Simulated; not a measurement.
# P2W: relaxation

input.yaml:

```yaml
crystal:
  lattice:
    - [3.157242, 0.0, 0.0]
    - [1.578621, -5.566448, 0.0]
    - [0.0, 0.0, -4.961166]
  atoms:
    - { symbol: P, position: [0.4299, 0.1402, 0.8833] }
    - { symbol: P, position: [0.5701, 0.8598, 0.3833] }
    - { symbol: P, position: [0.298, 0.404, 0.1997] }
    - { symbol: P, position: [0.702, 0.596, 0.6997] }
    - { symbol: W, position: [0.09314, 0.81372, 0.0] }
    - { symbol: W, position: [0.90686, 0.18628, 0.5] }
  symmetry: { tolerance: 0.0003 }
kpoints:
  mp_grid: { grid: [6, 6, 4], shift: [0, 0, 0] }
magnetization:
  spin_polarized: false
scf:
  occupations: { method: fermi_dirac }
  lower_state_search: "off"
hamiltonian:
  pseudopotentials: { kind: paw }
  xc: pbe
basis:
  ecutwfc: 420
  fft_grid_basis: typed
relax:
  max_steps: 60
  f_tol: 0.03
output:
  forces: true
  stress: true
  eigenvalues: true
  bader: true
  populations: true
  elf: true
  write_potential: true
  volumetric_format: npy
  dos:
    e_range: [-12, 8]
    de: 0.05
    projected: { site_lists: { P: [P], W: [W] } }
  write_density: true
checkpoint:
  read: saved_state
```

Launch command:

```bash
dft run input.yaml --threads 2 --pin off --max-ram 3584MiB --backend cpu --events-out ev --progress --plain --runs-dir out
```

Origin of the cell: a database entry, scaled a little.

The smearing width isn't typed, so it takes its default of 0.1 eV.

The saved state is a converged single point of the same cell.

Excerpt of the output:

```
Warning: output.stress: scf.convergence.dr2_threshold = 1e-7 eV (the SCF's general default) is looser than the 6e-10 eV advised for a printed stress (1e-10 eV for each atom of the cell: 6). W […]
Pseudopotentials: kind: paw
Pseudopotential: P, paw, valence charge 5, recommended cutoff 420 eV (normal), P.paw
Pseudopotential: W, paw, valence charge 14, recommended cutoff 420 eV (normal), W.paw
Functional definition: PBE
  exchange = pbe_x(kappa = kappa, mu = beta*pi^2/3)
  correlation = pbe_c(beta = beta)
Crystal: 6 atoms, lattice volume = 87.191 Å³
Basis set: ecut = 420 eV, 1723 PW (Γ), exchange–correlation on 48×80×72 points (8 copies of the dense FFT grid, shifted against one another)
Bands: 30, of which v1, the nominal top of the filled ones, is band 24 counted from 1 (23 counted from 0)
Symmetry: 4 space group operations
[… 7 lines left out …]
Initial density: read from a saved state, or passed on in memory by an earlier SCF of this step, an earlier step, the calling program or the single point that the run made first
Functional: x = pbe(κ = 0.804, μ = 0.219515), c = pbe(β = 0.066725)
SCF iter   1: F=—  HF=-23794.744811 eV  Δρ=9.65e-4  dr2=4.91e-4
SCF iter   2: F=—  HF=-23794.745145 eV  Δρ=5.03e-4  dr2=1.32e-4
SCF iter   3: F=—  HF=-23794.745263 eV  Δρ=7.57e-5  dr2=1.03e-5
SCF iter   4: F=—  HF=-23794.745263 eV  Δρ=3.02e-5  dr2=6.70e-7
SCF iter   5: F=-23794.745263 eV  HF=-23794.745263 eV  Δρ=5.32e-6  dr2=2.67e-8
relax step   1: F+E_penalty+E_count = -23794.745263 eV  Δ(F+E_penalty+E_count) = +0.000e0 eV  max|allowed force component| = 1.765e-1 eV/Å  Δτ_max = 0.0000 Å  (5 SCF iters, accepted)
relax step   2: F+E_penalty+E_count = -23794.745951 eV  Δ(F+E_penalty+E_count) = -6.874e-4 eV  max|allowed force component| = 9.285e-2 eV/Å  Δτ_max = 0.0174 Å  (4 SCF iters, dr2 threshold 1.95e-6 eV, accepted)
relax step   3: F+E_penalty+E_count = -23794.747471 eV  Δ(F+E_penalty+E_count) = -1.520e-3 eV  max|allowed force component| = 1.729e-2 eV/Å  Δτ_max = 0.0075 Å  (5 SCF iters, accepted)
SCF 3 converged in 5 iterations: F = -23794.747471 eV  dr2 = 1.02e-8
SCF converged after 5 iterations
Free energy (F): -23794.747471 eV
Harris-Foulkes:  -23794.747471 eV  (|F-HF|=3.04e-9)
Internal energy: -23794.706769 eV  (E = F + TS)
E sigma→0 (E₀):  -23794.727120 eV
Entropy (-TS):   -0.040702 eV (-6.784 meV/atom)
Fermi energy:    15.671511 eV
--- Per-component energies (eV) ---
  E_band       = -190.430560
  E_kinetic    = 1199.606010
  E_local      = -2092.463357  (includes V_loc(G=0)·N_el)
  E_nonlocal   = 135.185876
  E_hartree    = 789.727238
  E_xc         = -787.282941
  E_vxc        = -730.791105  (∫ρ·V_xc dr)
  E_paw        = -19403.115420  (= ΣΔE_a)
  E_vpaw       = -281.422299  (= ΣTr[D̂ρ^β])
  E_aug_tail   = -0.000099  (compensation charges beyond the density's cutoff)
  E_ewald      = -3636.364076
  E_smearing   = -0.040702  (= −TS)
  Σ components = -23794.747471   (vs F -23794.747471, Δ=0.00e0)
--- Forces (eV/Å), atoms counted from 1 ---
  atom   1  P      0.000000     0.015225     0.017291
  atom   2  P      0.000000    -0.015225     0.017291
  atom   3  P      0.000000    -0.017292    -0.008357
  atom   4  P      0.000000     0.017292    -0.008357
  atom   5  W      0.000000     0.009793    -0.008929
  atom   6  W     -0.000000    -0.009793    -0.008929
  max |Σ_I F_I| component: 9.14e-6 eV/Å
--- Stress (GPa, compression-positive) ---
        5.327629       0.000000       0.000000
        0.000000       5.299638       0.000000
        0.000000       0.000000       4.492752
  P = ⅓ Tr σ = 5.0400 GPa (50.400 kbar)
--- Relaxed structure (3 steps of the walk, 3 accepted, 0 SCFs on fresh bases) ---
  F+E_penalty+E_count = -23794.747471 eV   max|allowed force component| = 1.729e-2 eV/Å
  atoms:
    - { symbol: P, position: [0.429418, 0.141165, 0.883293] }
    - { symbol: P, position: [0.570582, 0.858835, 0.383293] }
    - { symbol: P, position: [0.297047, 0.405906, 0.200322] }
    - { symbol: P, position: [0.702953, 0.594094, 0.700322] }
    - { symbol: W, position: [0.092949, 0.814102, -0.000615] }
    - { symbol: W, position: [0.907051, 0.185898, 0.499385] }
--- Löwdin populations: 6 sites ---
  site symbol       q [e]
     0      P      4.8494
     1      P      4.8494
     2      P      5.0000
     3      P      5.0000
     4      W     13.8656
     5      W     13.8656
  spilling = 0.011875 (of n_electrons = 48.000000)
--- Bader charges: 6 sites ---
  site symbol  charge [e]  shift [e]
     0      P     -0.5353     0.0038
     1      P     -0.5353     0.0038
     2      P     -0.3972     0.0003
     3      P     -0.3972     0.0003
     4      W      0.9325     0.0041
     5      W      0.9325     0.0041
  estimated error of the sums over rays = 6.0e-4 e
```

Before:

Space group Cmc2_1 (No. 36); the run's cell has a = 3.157 Å, b = 5.786 Å, c = 4.961 Å, α = 90.00°, β = 90.00°, γ = 74.17°. Shortest distances: P–P 2.15 Å, P–W 2.48 Å, W–W 3.16 Å.

The relaxed structure.

Space group Cmc2_1 (No. 36); the run's cell has a = 3.157 Å, b = 5.786 Å, c = 4.961 Å, α = 90.00°, β = 90.00°, γ = 74.17°. Shortest distances: P–P 2.16 Å, P–W 2.48 Å, W–W 3.16 Å.

* Free energy lowered by: 0.4 meV/atom
* Final pressure: 5.04 GPa
* Relaxation steps listed: 3
* Gap on the mesh: none (metal)

Caveats: no moments, though an odd count or open d shells may carry them; no spin-orbit coupling, though heavy elements are present; the SCF threshold is looser than advised for a stress; the k mesh is coarse if the cell is a metal; the relaxation held the start's symmetry, so the end may be a saddle point.

Time: 52 s on 2 threads of Arm Neoverse V1 (shared host), peak memory 0.39 GiB, from a saved density.
